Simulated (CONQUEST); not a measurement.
Crystal: TaS2.

```xyz
12
Lattice="3.3385 0.0000 0.0000 0.0000 5.7825 0.0000 0.0000 0.0000 12.5511" Properties=species:S:1:pos:R:3 pbc="T T T"
Ta    1.6548    2.8390    3.1167
Ta    3.3241    5.7302    3.1167
Ta    0.0248    0.0006    9.4228
Ta    1.6941    2.8918    9.4228
S     0.0218    3.8299    7.8511
S     1.6911    0.9387    7.8511
S     0.0295    2.0048    1.6249
S     1.6988    4.8961    1.6249
S     1.6673    4.8089    4.7003
S     3.3365    1.9177    4.7003
S     1.6315    0.9273   10.9713
S     3.3007    3.8185   10.9713
```

The cell is a database's computed one.

The cell isn't the ideal one: atoms moved at random, drawn with an rms of 0.05 Å.

Base run:

```yaml
Program: CONQUEST 1.3
Functional: PBE
Potentials_or_basis: PseudoDojo NC PBE, DZ, grid cutoff 120 Ha
k_mesh: 7 × 4 × 2
Occupations: fermi-dirac, width 0.05 eV
Spin: no spin polarisation
```

Its results: band gap on the k mesh none (metal or under the smearing width); pressure 5.9 GPa; largest force 2.449 eV/Å.

**Question.** After a change of settings the same cell gave: band gap on the k mesh none (metal or under the smearing width); pressure -17.9 GPa; largest force 4.182 eV/Å. Which change was it?
A. potentials or basis from PseudoDojo NC PBE, DZ, grid cutoff 120 Ha to PseudoDojo NC PBE, DZP, grid cutoff 60 Ha
B. potentials or basis from PseudoDojo NC PBE, DZ, grid cutoff 120 Ha to PseudoDojo NC PBE, DZP, grid cutoff 150 Ha
C. potentials or basis from PseudoDojo NC PBE, DZ, grid cutoff 120 Ha to PseudoDojo NC PBE, DZP, multi-site functions of range 8 bohr, grid cutoff 120 Ha
D. potentials or basis from PseudoDojo NC PBE, DZ, grid cutoff 120 Ha to PseudoDojo NC PBE, DZP, multi-site functions of range 3 bohr, grid cutoff 120 Ha

**Answer.** D.

Caveats: the basis of atomic orbitals isn't converged, which shifts pressures, moduli and gaps; the atomic basis is small (some runs); multi-site functions contract the basis, which raises the energy a little and makes forces and stress less exact (some runs).

Time and hardware: 16 timed runs behind this (PBE single point) took 46 s to 9.9 min of wall time each (median 3.1 min), on one thread of AMD EPYC 7R43 (Zen 3) or Intel Xeon 6975P-C (Granite Rapids). Launch command of the longest: `OMP_NUM_THREADS=1 Conquest`. The hosts were shared with other jobs, which can slow a run.
